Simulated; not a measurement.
# Exchange couplings of MnCl2 against the energies of its magnetic orders — the program, plane waves and PAW

Space group R-3m (No. 166), 3 atoms in the cell of the first input below: a = 6.219 Å, b = 6.219 Å, c = 6.219 Å, α = 34.41°, β = 34.41°, γ = 34.41°.

The structure is a measured one, not always of the ambient phase, with its volume kept and shape and atoms relaxed (pressure 1.4 GPa with this functional, without spin–orbit coupling). Functional: PBE.

The couplings come from the ferromagnetic state by the force theorem with constrained moments:

```yaml
crystal:
  lattice:
    - [1.839587147, 1.0620861345, 5.8449602422]
    - [-1.839587147, 1.0620861345, 5.8449602422]
    - [0.0, -2.124172269, 5.8449602422]
  atoms:
    - { symbol: Mn, position: [0.0, 0.0, 0.0], spin: 4.81 }
    - { symbol: Cl, position: [0.2544324814, 0.2544324814, 0.2544324814] }
    - { symbol: Cl, position: [0.7455675186, 0.7455675186, 0.7455675186] }
basis:
  ecutwfc: 420
  ecutrho_ratio: 4
kpoints:
  mp_grid: { grid: [8, 8, 8] }
  band_path:
    path:
      - [[0.0, 0.0, 0.0], [0.5, 0.5, 0.5], [0.81132105, 0.18867895, 0.5]]
      - [[0.5, -0.18867895, 0.18867895], [0.5, 0.0, 0.0], [0.0, 0.0, 0.0], [0.34433948, -0.34433948, 0.0]]
      - [[0.65566052, 0.0, 0.34433948], [0.5, 0.0, 0.5], [0.0, 0.0, 0.0]]
    npoints: 6
hamiltonian:
  xc: pbe
scf:
  occupations: { method: gaussian, width: 0.05 }
  lower_state_search: "off"
output:
  forces: true
  stress: true
  eigenvalues: true
  populations: true
  eigenstates:
    nscf_kmesh: { grid: [8, 8, 8] }
    top_band: c45
    exchange_couplings: { magnetic: [{ site: 0 }] }
    magnetocrystalline_anisotropy: {}
magnetization:
  spin_polarized: true
checkpoint:
  read: start.run
  write: ck
  compress: false
  write_wavefunctions: false
  write_every: 100000
```

```bash
dft run input.yaml --threads 4 --pin off --max-ram 9216MiB --backend cpu --events-out ev --progress --plain --runs-dir out
```

start.run is the saved state of an earlier run of the same cell.

Time: 110 s on 4 threads of Arm Neoverse V1, on a shared host, peak memory 1.4 GiB.

Couplings between Mn atoms, for E = −Σ(i≠j) J_ij e_i·e_j with unit vectors (each pair counted twice):

```json
{"distance (Å)": "3.679", "neighbours": "6", "J (meV)": "-2.070"}
{"distance (Å)": "6.219", "neighbours": "6", "J (meV)": "-0.011"}
{"distance (Å)": "6.373", "neighbours": "6", "J (meV)": "-0.069"}
{"distance (Å)": "7.226", "neighbours": "6", "J (meV)": "-0.086"}
{"distance (Å)": "7.358", "neighbours": "6", "J (meV)": "-0.181"}
{"distance (Å)": "8.109", "neighbours": "12", "J (meV)": "-0.025"}
{"distance (Å)": "9.634", "neighbours": "12", "J (meV)": "-0.001"}
{"distance (Å)": "9.734", "neighbours": "12", "J (meV)": "0.000"}
{"distance (Å)": "10.313", "neighbours": "6", "J (meV)": "-0.001"}
{"distance (Å)": "10.950", "neighbours": "12", "J (meV)": "0.000"}
```

22 shells out to 14.5 Å enter the sums below; those further out add 0.00 meV to J(0).

The program gives no ordering temperature for this run: by its own couplings the state isn't the lowest.

At rigid moments, leaving out the upper third of the empty bands moves a coupling by up to 3 % of the largest.

Task: What energy per Mn above the ferromagnet does the model give for the order with wave vector q = (0.000, 0.000, 0.500) in units of the reciprocal cell vectors?

Result: E(q) − E(0) = Σ J_ij (1 − cos q·R_ij). The shells that add most, as J × Σ(1 − cos): -2.070 × 8.00 at 3.68 Å, -0.011 × 4.00 at 6.22 Å, -0.069 × 8.00 at 6.37 Å, -0.086 × 12.00 at 7.23 Å, -0.025 × 8.00 at 8.11 Å, -0.005 × 8.00 at 11.04 Å, and 0.00 meV from the 16 other shells kept; in all -18.43 meV.

Each order was then solved self-consistently. The input for the first:

```yaml
crystal:
  lattice:
    - [1.839587147, 1.0620861345, 5.8449602422]
    - [-1.839587147, 1.0620861345, 5.8449602422]
    - [0.0, -4.2483445381, 11.6899204844]
  atoms:
    - { symbol: Mn, position: [0.0, 0.0, 0.0], spin: 5.0 }
    - { symbol: Cl, position: [0.2544324814, 0.2544324814, 0.1272162407] }
    - { symbol: Cl, position: [0.7455675186, 0.7455675186, 0.3727837593] }
    - { symbol: Mn, position: [0.0, 0.0, 0.5], spin: -5.0 }
    - { symbol: Cl, position: [0.2544324814, 0.2544324814, 0.6272162407] }
    - { symbol: Cl, position: [0.7455675186, 0.7455675186, 0.8727837593] }
basis:
  ecutwfc: 420
  ecutrho_ratio: 4
kpoints:
  mp_grid: { grid: [12, 12, 6] }
hamiltonian:
  xc: pbe
scf:
  occupations: { method: gaussian, width: 0.05 }
output:
  forces: true
  stress: true
  eigenvalues: true
  populations: true
  write_density: true
  write_potential: true
  elf: true
  volumetric_format: npy
magnetization:
  spin_polarized: true
```

```bash
dft run input.yaml --threads 4 --pin off --max-ram 9216MiB --backend cpu --events-out ev --progress --plain --runs-dir out
```

Time: 52 s on 4 threads of Arm Neoverse V1, on a shared host, peak memory 1.8 GiB.

Total energies count from the ferromagnet on the 12×12×12 mesh, or from a ferromagnetic run in the same doubled cell where its mesh isn't the equal of that (spin moment 4.37 μB).

| order | q | model (meV) | total energies (meV) | largest spin moment (μB) | gap on the mesh (eV) |
| --- | --- | --- | --- | --- | --- |
| collinear order in a doubled cell | 0.000 0.000 0.500 | -18.43 | -18.70 | 4.35 | 1.87 |
| collinear order in a doubled cell | 0.000 0.500 0.500 | -17.65 | -17.86 | 4.35 | 1.92 |
| collinear order in a doubled cell | 0.500 0.500 0.500 | -1.78 | -1.89 | 4.37 | 1.73 |

The model has the sign of the total energies in all 3 rows, and meets their size within a tenth for 3; the largest miss is 0.26 meV. The lowest state tried has q = (0.000, 0.000, 0.500), 18.70 meV under the ferromagnet. The couplings are derived for small turns about the ferromagnet. By its own couplings the ferromagnet isn't the lowest state: J(q) is largest at q = (0.125, -0.500, -0.125).

Caveats: no spin–orbit coupling; the order found in nature may be another, or none.
